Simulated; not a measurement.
# Y: frozen-core PAW against all-electron methods

```
Y
1.0
     0.00000    2.55199    2.55199
     2.55199    0.00000    2.55199
     2.55199    2.55199    0.00000
Y
1
Direct
  0.00000 0.00000 0.00000
```

The cell is the one relaxed in the Materials Project (mp-9), not relaxed further here; entries there can be hypothetical.

Spin polarisation is left out, and whether a magnetic state lies lower isn't shown here.

Levels of theory: DFT, r2SCAN, PAW with the program's default frozen-core files, scalar-relativistic; DFT, r2SCAN, all-electron PAW with datasets made for the crystal, scalar-relativistic; DFT, r2SCAN, all-electron LAPW, scalar-relativistic.

For PAW: a Γ-centred 12×12×12 k mesh, Fermi–Dirac smearing of 0.03 eV, cutoff 500 eV, no spin polarisation; the PAW files were made with PBE, and the program remakes their frozen cores for this functional. The crystal-made all-electron datasets (AE datasets) take a cutoff of 200 eV at this cell. LAPW targets a basis error of 0.25 meV/atom. The runs share mesh, smearing and spin set-up. Plane-wave (PAW) pressures include the program's estimate of the Pulay term.

Stress and pressure are positive in compression.

Levels count from the Fermi level.

| quantity | PAW | AE datasets | LAPW |
| --- | --- | --- | --- |
| pressure (GPa) | -0.03 | -0.01 | -0.02 |
| highest filled level at X (eV) | -0.814 | -0.814 | -0.814 |
| lowest empty level at X (eV) | 1.965 | 1.965 | 1.964 |
| highest filled level at L (eV) | -1.990 | -1.989 | -1.989 |
| lowest empty level at L (eV) | 0.408 | 0.408 | 0.407 |
| highest filled level at Γ (eV) | -4.983 | -4.981 | -4.982 |
| lowest empty level at Γ (eV) | 2.010 | 2.009 | 2.009 |

PAW's pressure differs from the LAPW value by about 0.01 GPa or less. Datasets made for the crystal and LAPW share parts of one code, so their agreement isn't an independent check.

Time and hardware: 3 timed runs behind this needed 8.8 to 16 s of wall time each, on one thread (processor not recorded). Launch command: `dft run input.yaml --threads 1 --pin off --max-ram 2048MiB --backend cpu --events-out ev --progress --plain --runs-dir out`. The program was a development build.
